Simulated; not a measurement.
Wanted: the native input for a run.

```yaml
Task: band structure
Functional: PBEsol
Potentials_or_basis: built-in PAW
Cutoff: "420 eV (not typed: the program's choice for these potentials)"
k_mesh: 8 × 8 × 5
Occupations: fermi-dirac, width 0.05 eV
Spin: spin-orbit coupling, no magnetisation
Path: "[[\"G\", \"M\", \"K\", \"G\", \"A\", \"L\", \"H\", \"A\"], [\"L\", \"M\"], [\"K\", \"H\"]]"
Points_for_each_segment_of_the_path: 14
```

The system is TePtSe.

```
Pt Te Se
1.0
     3.90767    0.00000    0.00000
    -1.95383    3.38414    0.00000
     0.00000    0.00000    5.34241
Pt Te Se
1 1 1
Cartesian
  0.0000 2.2561 5.3023
  0.0000 0.0000 1.3496
  1.9538 1.1280 4.0330
```

The cell comes from a database or a generator and needn't be the stable form of this composition.

These files were run (other wordings do the same):

input.yaml

```yaml
crystal:
  lattice:
    - [3.9076674072, 0.0, 0.0]
    - [-1.9538337036, 3.3841392442, 0.0]
    - [0.0, 0.0, 5.34241448]
  atoms:
    - { symbol: Pt, position: [0.3333333333, 0.6666666667, 0.99248566] }
    - { symbol: Te, position: [0.0, 0.0, 0.25261467] }
    - { symbol: Se, position: [0.6666666667, 0.3333333333, 0.75489867] }
hamiltonian:
  xc: pbesol
  pseudopotentials: { kind: paw_fr }
magnetization:
  noncollinear: true
  spin_orbit: true
kpoints:
  mp_grid: { grid: [8, 8, 5] }
  band_path:
    path:
      - [[0.0, 0.0, 0.0], [0.5, 0.0, 0.0], [0.3333333333, 0.3333333333, 0.0], [0.0, 0.0, 0.0], [0.0, 0.0, 0.5], [0.5, 0.0, 0.5], [0.3333333333, 0.3333333333, 0.5], [0.0, 0.0, 0.5]]
      - [[0.5, 0.0, 0.5], [0.5, 0.0, 0.0]]
      - [[0.3333333333, 0.3333333333, 0.0], [0.3333333333, 0.3333333333, 0.5]]
    npoints: 14
scf:
  occupations: { method: fermi_dirac, width: 0.05 }
  n_extra_bands: 7
output:
  forces: true
  stress: true
  eigenvalues: true
  fatbands: false
```

Potentials or basis: built-in PAW.

Launch:

```sh
$ dft run input.yaml --threads 2 --pin off --max-ram 5632MiB --backend cpu --events-out ev --progress --plain --runs-dir out
```

Results of the run:

```json
{
 "Pressure": "-2.3 GPa",
 "Largest force": "0.140 eV/Å",
 "Band gap on the k mesh": "none (metal or under the smearing width)"
}
```

Caveat: the PAW data sets come from PBE, with cores solved anew for the run's functional, which leaves a small shift of forces and pressure.

Wall time 97 s on 2 threads of Intel(R) Xeon(R) Processor @ 2.50GHz (Skylake/Cascade Lake), with other jobs on the host, peak memory 0.86 GiB.
